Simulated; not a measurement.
## NaCaNb₂O₆F: Quadrupolar parameters

The cell is a computed structure from the Materials Project (it need not be an observed phase), atoms as given.

Space group Imma (No. 74); a = 7.4387, b = 7.5308, c = 10.5755 Å.

| site | Wyckoff | site symmetry | x | y | z |
| --- | --- | --- | --- | --- | --- |
| Na | 4c | .2/m. | 0.7500 | 0.2500 | 0.2500 |
| Ca | 4b | 2/m.. | 0.0000 | 0.0000 | 0.5000 |
| Nb5 | 4a | 2/m.. | 0.0000 | 0.5000 | 0.0000 |
| Nb6 | 4d | .2/m. | 0.2500 | 0.2500 | 0.7500 |
| O9 | 16j | 1 | 0.3034 | 0.0598 | 0.6233 |
| O10 | 4e | mm2 | 0.5000 | 0.2500 | 0.4366 |
| O16 | 4e | mm2 | 0.5000 | 0.2500 | 0.8226 |
| F | 4e | mm2 | 0.0000 | 0.2500 | 0.3818 |

One atom of each set is listed; the run and its k-mesh use a cell of 22 atoms with edges of 7.48, 7.48, 7.48 Å.

All values are calculated (DFT, r2SCAN, plane waves and PAW, scalar-relativistic, 500 eV cutoff, Γ-centred 4×4×4 k-points, Fermi–Dirac smearing 0.02 eV), not measured.

V_zz is the principal component of the electric field gradient with the largest magnitude, η = (V_xx − V_yy)/V_zz and C_Q = eQV_zz/h.

Na-23: I = 3/2, Q = 104.0 mb; Ca-43: I = 7/2, Q = -40.80 mb; ⁹³Nb: I = 9/2, Q = -320.0 mb; ¹⁷O: I = 5/2, Q = -25.58 mb. Q values from Pyykkö, Mol. Phys. 116, 1328 (2018).

(1) Give the quadrupolar parameters of the distinct sites.

## Answers

(1) 

```
site  atoms                                                           first shell  V_xx, V_yy, V_zz (10²¹ V/m²)     η  C_Q (MHz)
  Na      2                                     2 F at 2.32 Å, 6 O at 2.71–2.72 Å             0.34, 0.48, -0.82  0.18      -2.05
  Ca      2                                     2 F at 2.26 Å, 6 O at 2.64–2.66 Å             1.63, 2.08, -3.71  0.12       3.66
 Nb5      2                                                    6 O at 2.00–2.01 Å            -0.97, -2.70, 3.67  0.47      -28.4
 Nb6      2                                                    6 O at 2.00–2.01 Å            -1.95, -3.49, 5.44  0.28      -42.1
  O9      8  2 Nb at 2.00–2.01 Å, angle 138°; also 1 Ca at 2.64 Å, 1 Na at 2.72 Å             0.48, 0.83, -1.30  0.27      0.806
 O10      2                       2 Nb at 2.00 Å, angle 141°; also 2 Na at 2.71 Å            -0.14, -0.79, 0.92  0.70     -0.571
 O16      2                       2 Nb at 2.01 Å, angle 135°; also 2 Ca at 2.66 Å             0.13, 0.57, -0.70  0.64      0.432
   F      2                                        2 Ca at 2.26 Å, 2 Na at 2.32 Å           -0.048, -0.55, 0.60  0.84          –
```

At O10 V_zz runs parallel to the line that joins its two neighbours (within 1°). At O16 V_zz stands upright on the plane of its two bonds (within 1°).

F has no stable isotope with a ground-state quadrupole moment in the table, so no C_Q is given.

At this cell the r2SCAN pressure is -8 GPa, so with r2SCAN the cell would shrink if it were relaxed. The entry's cell may itself be off. The largest force is 0.4 eV/Å, so the atoms aren't at the calculated equilibrium and relaxing them would move these values. Without spin–orbit coupling (the program notes it for Nb) the gradients can shift by some per cent, and by up to a factor of two, as the program warns.

Timing: the run behind this (22 atoms in its input) took 77 s on one thread of Intel Xeon Platinum 8488C (Sapphire Rapids). Command: `dft run input.yaml --threads 1 --pin off --max-ram 2560MiB --backend cpu --events-out ev --progress --plain --runs-dir out`. The host was shared, so the time is rough. The program was a development build.
